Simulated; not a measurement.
**TlCl: moving Cl off its site**

TlCl, Pm-3m, a = 3.918 Å. The program: PBE+D3(BJ), PAW, 420 eV, Γ-centred 6×6×6 mesh on 8 atoms, Gaussian smearing 0.05 eV; no spin polarisation.

```
Tl Cl
1.0
    -3.91768    3.91768    3.91768
     3.91768   -3.91768    3.91768
     3.91768    3.91768   -3.91768
Tl Cl
4 4
Cartesian
  3.9177 0.0000 0.0000
  0.0000 3.9177 0.0000
  0.0000 0.0000 3.9177
  0.0000 0.0000 0.0000
  1.9588 1.9588 1.9588
  1.9588 1.9588 -1.9588
  1.9588 -1.9588 1.9588
  -1.9588 1.9588 1.9588
```

Atom 5 (Cl) moves by x along the unit vector (0.577, -0.577, -0.577), with its periodic images; all else is held. y is the free energy of the cell over the start, F the force along the path summed over the moved atoms. Symmetry makes y even in x.

```
 x (Å) y (meV) F (eV/Å)
-0.100        ?         ?
-0.060     1.34      0.05
-0.020     0.15      0.01
 0.000     0.00      0.00
 0.030     0.33     -0.02
 0.040     0.59     -0.03
 0.050     0.93     -0.04
 0.070     1.83     -0.05
 0.080     2.40     -0.06
 0.090     3.06     -0.07
```

Q: Fit y = c2 x² + c4 x⁴ to the energies of the other rows, give the force constant, and predict energy and force of the missing row.

A: Least squares on the rows shown. y = 367.6 x² + 1235 x⁴. The force constant is 2 c2 = 0.735 eV/Å² (for all images moving together, not for a lone atom). The force −dy/dx at the missing row is 0.08 eV/Å (computed 0.08). At x = -0.100 the fit asked for gives 3.80 meV. The run gave 3.80 meV, the same to the digits shown.

An atom lies near a switch of its D3 coefficient C6 between reference coordination numbers, so the dispersion energy changes steeply there and can make or shift the minimum. Spin–orbit coupling is left out, which can shift energies with elements as heavy as these.

Cost: 10 runs of about 3.9 core-minutes in all, on Arm Neoverse V1 (shared hosts).